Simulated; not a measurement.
MnGa$_{4}$: which magnetic state is lowest?

Level of theory: DFT PBE, scalar-relativistic, plane waves, PAW.

```cif
data_structure
_symmetry_space_group_name_H-M 'P 1'
_symmetry_Int_Tables_number 1
_cell_length_a 4.8010
_cell_length_b 4.8010
_cell_length_c 4.8010
_cell_angle_alpha 109.471
_cell_angle_beta 109.471
_cell_angle_gamma 109.471
_cell_volume 85.19
loop_
_atom_site_label
_atom_site_type_symbol
_atom_site_fract_x
_atom_site_fract_y
_atom_site_fract_z
_atom_site_occupancy
Mn1 Mn 0.00000 0.00000 0.00000 1
Ga1 Ga 0.00000 0.00000 0.50000 1
Ga2 Ga 0.00000 0.50000 0.00000 1
Ga3 Ga 0.50000 0.00000 0.00000 1
Ga4 Ga 0.50000 0.50000 0.50000 1
```

```
plane-wave cutoff                               : 420 eV
Γ-centred k-mesh                                : 10×10×10
occupation rule                                 : Gaussian smearing, 0.1 eV
list of starting moments (μB, in atom order)    : 4 0 0 0 0
check for lower electronic states after the SCF : off
```

Each order was relaxed in cell and atoms. A propagation vector, in units of the reciprocal vectors, doubles the cell, which takes an equally dense mesh. Site moments are spin moments in atom-centred spheres that scale with the neighbour distance. The states are those that the runs reached from these starts; a lower one can exist.

Q: Starts tried: no spin; ferromagnetic; antiferromagnetic, doubled cell, propagation vector (1/2, 1/2, 1/2). Which state comes out lowest, and what are the moments?

A: The lowest state is antiferromagnetic, reached from the start “antiferromagnetic, doubled cell, propagation vector (1/2, 1/2, 1/2)”, with site moments (μB) Mn +1.20, Mn -1.20.

```csv
start,ends,energy above lowest (meV/atom),site moments (μB),gap on mesh (eV),volume (Å³/atom)
no spin,non-magnetic,16.5,none over 0.05,metal,17.47
ferromagnetic,ferromagnetic,8.96,Mn +0.67,metal,17.53
"antiferromagnetic, doubled cell, propagation vector (1/2, 1/2, 1/2)",antiferromagnetic,0.00,"Mn +1.20, Mn -1.20",metal,17.62
```

Cost: 3 timed runs behind this (PBE cell relaxation; inputs of 5 to 10 atoms) needed 53 s to 3.1 min of wall time each, on one thread of Arm Neoverse V1. Launch command: `dft run input.yaml --threads 1 --pin off --max-ram 2560MiB --backend cpu --events-out ev --progress --plain --runs-dir out`. The hosts were shared, and the program was a development build.
